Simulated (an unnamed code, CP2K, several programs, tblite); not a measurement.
Energy against volume for MgTe (P6_3/mmc) from a database structure, at fixed shape and fractional coordinates, computed by several methods (PBE and r2SCAN, where shown, with plane waves in the unnamed code); the cell shown is that of r2SCAN. With free coordinates or axes held, a curve is too stiff, and on another method's shape its minimum isn't the method's own volume. It is hexagonal, P6_3/mmc (No. 194); a = 4.210 Å, c = 6.861 Å in the conventional setting, 26.33 Å³ an atom. Around Mg lie 6 Te at 2.98 Å; around Te lie 6 Mg at 2.98 Å. Calculated for a static, non-magnetic cell. Energies count from each curve's lowest point; fits are third-order Birch-Murnaghan.

```cif
data_structure
_symmetry_space_group_name_H-M 'P 1'
_symmetry_Int_Tables_number 1
_cell_length_a 4.2103
_cell_length_b 4.2103
_cell_length_c 6.8609
_cell_angle_alpha 90.000
_cell_angle_beta 90.000
_cell_angle_gamma 120.000
_cell_volume 105.33
loop_
_atom_site_label
_atom_site_type_symbol
_atom_site_fract_x
_atom_site_fract_y
_atom_site_fract_z
_atom_site_occupancy
Mg1 Mg 0.00000 0.00000 0.50000 1
Mg2 Mg 0.00000 0.00000 0.00000 1
Te1 Te 0.33333 0.66667 0.25000 1
Te2 Te 0.66667 0.33333 0.75000 1
```

PBE, on the shape of its own relaxed cell:
```
V (Å³/atom)  E (meV/atom)
     25.100         15.38
     25.901          3.63
     26.702          0.00
     27.504          3.32
     28.305         12.58
```
V₀ = 26.70 Å³ an atom and B₀ = 46 GPa.

light PBE (260 eV, its own mesh), on the shape of the cell shown:
```tsv
V (Å³/atom)	E (meV/atom)
24.225	36.67
25.278	9.89
26.331	4.87
27.385	0.00
28.438	16.30
29.491	35.77
```
The points scatter about a smooth fit, as a low cutoff and a light mesh can make them, so no fit is quoted.

PBE/DZVP (CP2K), on the shape of the cell shown:
```csv
V (Å³/atom),E (meV/atom)
23.172,134.46
24.752,49.21
26.331,9.44
27.911,0.00
29.491,14.40
```
V₀ = 27.64 Å³ an atom and B₀ = 42 GPa.

GFN2-xTB (tblite), on the shape of the cell shown, as a cluster of 72 atoms at the zone centre:
```tsv
V (Å³/atom)	E (meV/atom)
23.172	159.82
24.752	86.70
26.331	39.89
27.911	12.31
29.491	0.00
```
This method gives a far smaller gap than DFT in a full basis, or none.
The lowest point is an end point, so the minimum isn't bracketed.

GFN1-xTB (tblite), on the shape of the cell shown, as a cluster of 72 atoms at the zone centre:
```tsv
V (Å³/atom)	E (meV/atom)
23.172	0.00
24.752	42.69
26.331	110.20
27.911	194.79
29.491	291.09
```
This method gives a far smaller gap than DFT in a full basis, or none.
The lowest point is an end point, so the minimum isn't bracketed.

Spin-orbit coupling is left out, which matters wherever the heavy atoms make up the band edges.

Wall time of the runs, where recorded: PBE single point in the unnamed code (11 runs, 4 atoms), 1.3 to 4.1 s each on 2 threads. They ran on Arm Neoverse N1. Each time covers all that its run computed. The hosts were shared, and the unnamed code was a development build.
